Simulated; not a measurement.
Input of a run:

Contents of input.yaml:

```yaml
crystal:
  lattice:
    - [2.538121, 0.0, 0.0]
    - [0.0, 2.538121, 0.0]
    - [0.0, 0.0, 2.538121]
  atoms:
    - { symbol: O, position: [0.0, 0.0, 0.0] }
    - { symbol: Li, position: [0.5, 0.5, 0.5] }
hamiltonian:
  xc: blyp
  pseudopotentials: { kind: paw }
kpoints:
  mp_grid: { grid: [10, 10, 10] }
scf:
  occupations: { method: fermi_dirac, width: 0.05 }
output:
  forces: true
  stress: true
  eigenvalues: true
  write_density: true
  write_potential: true
  elf: true
  volumetric_format: npy
relax:
  f_tol: 0.01
  max_steps: 40
  cell: { stress_tol: 0.05 }
```

Potentials or basis: built-in PAW.

Launch:

```sh
$ dft run input.yaml --threads 2 --pin off --max-ram 5632MiB --backend cpu --events-out ev --progress --plain --runs-dir out
```

Task: Predict the relaxed volume.

Result: 7.96 Å³/atom.

Task: What does it give for the relaxed cell?

Result: a = 2.516 Å, b = 2.516 Å, c = 2.516 Å, α = 90.00°, β = 90.00°, γ = 90.00°.

Task: Predict the band gap on the k mesh.

Result: None (metal or under the smearing width).

Task: What does it give for the space group after relaxing (to 0.05 Å)?

Result: Pm-3m (No. 221).

The path:
```csv
step,energy change (eV),largest force (eV/Å),volume (Å³)
1,0.0000,0.0000,16.35
2,-0.0027,0.0000,16.18
3,-0.0046,0.0000,15.96
4,-0.0029,0.0000,15.96
5,-0.0031,0.0000,15.92
6,-0.0029,0.0000,15.92
```

Caveat: the plane-wave basis is chosen anew once the cell has moved, so the energies of steps on either side of that aren't comparable; the pressure holds a Pulay correction of +0.8 GPa for the finite cutoff; an odd number of electrons without spin polarisation forces a metal; a magnetic or distorted state may lie lower; the PAW data sets come from PBE, with cores solved anew for the run's functional, which leaves a small shift of forces and pressure.

Timing: the BLYP cell relaxation behind this (2 atoms in its input) needed 2.9 s of wall time on 2 threads of Arm Neoverse V1, with a peak memory of 0.28 GiB. The host was shared with other jobs. The program was a development build.
